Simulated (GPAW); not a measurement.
Write an ASE script for GPAW 26.7.0 that does the following.

| Quantity | Value |
| --- | --- |
| Task | relaxation of the atoms |
| Functional | PBE |
| Potentials or basis | GPAW PAW data sets (gpaw-data 1.2.1) |
| Cutoff | 600 eV |
| Basis | pw |
| k mesh | 8 × 8 × 8 |
| Occupations | fermi-dirac, width 0.05 eV |
| Spin | no spin polarisation |
| Maxiter | 150 |
| Optimizer | BFGS |
| Fmax | 0.02 eV/Å |
| Max steps | 60 |
| Convergence | density=1e-05 forces=0.0001 |

The structure of SbAs lies in POSCAR:

```
SbAs
1.0
    2.0733684043      1.1970598064      3.7165943000
   -2.0733684043      1.1970598064      3.7165943000
    0.0000000000     -2.3941196127      3.7165943000
Sb As
1 1
Direct
    0.7709015900      0.7709015900      0.7709015900
    0.2291004100      0.2291004100      0.2291004100
```

The cell is a database's computed one.

The cell isn't the ideal one: strain = 0.02.

These files were run (other wordings do the same):

run.py

```python
from ase.io import read, write
from ase.optimize import BFGS
from gpaw import GPAW, PW

atoms = read('POSCAR')

calc = GPAW(mode=PW(600),
            xc='PBE',
            kpts={'size': (8, 8, 8), 'gamma': True},
            occupations={'name': 'fermi-dirac', 'width': 0.05},
            nbands=19,
            convergence={'density': 1e-05, 'forces': 0.0001},
            maxiter=150,
            txt='gpaw.txt')
atoms.calc = calc
opt = BFGS(atoms, trajectory='relax.traj', logfile='-')
done = opt.run(fmax=0.02, steps=60)
calc.write('gs.gpw')
write('result.traj', atoms)
print('Converged:', done)
print('Cell:', atoms.cell.cellpar().round(4))
print('Volume:', round(atoms.get_volume(), 4))
print(atoms.get_scaled_positions().round(5))
```

Potentials or basis: GPAW PAW data sets (gpaw-data 1.2.1), pw.

The run is started by

```console
$ OMP_NUM_THREADS=1 python run.py
```

Results of the run:

* Energy gained by relaxing: 0.0 meV/atom
* Ionic steps: 2
* Largest force after relaxing: 0.020 eV/Å
* Band gap on the k mesh: none (metal or under the smearing width)

Caveat: the density grid can change from cell to cell, which puts small steps into energies and stress; the real-space grid changes only in steps as the cell moves.

Wall time 43 s on 1 thread of Arm Neoverse V2, with other jobs on the host, peak memory 0.2 GiB.
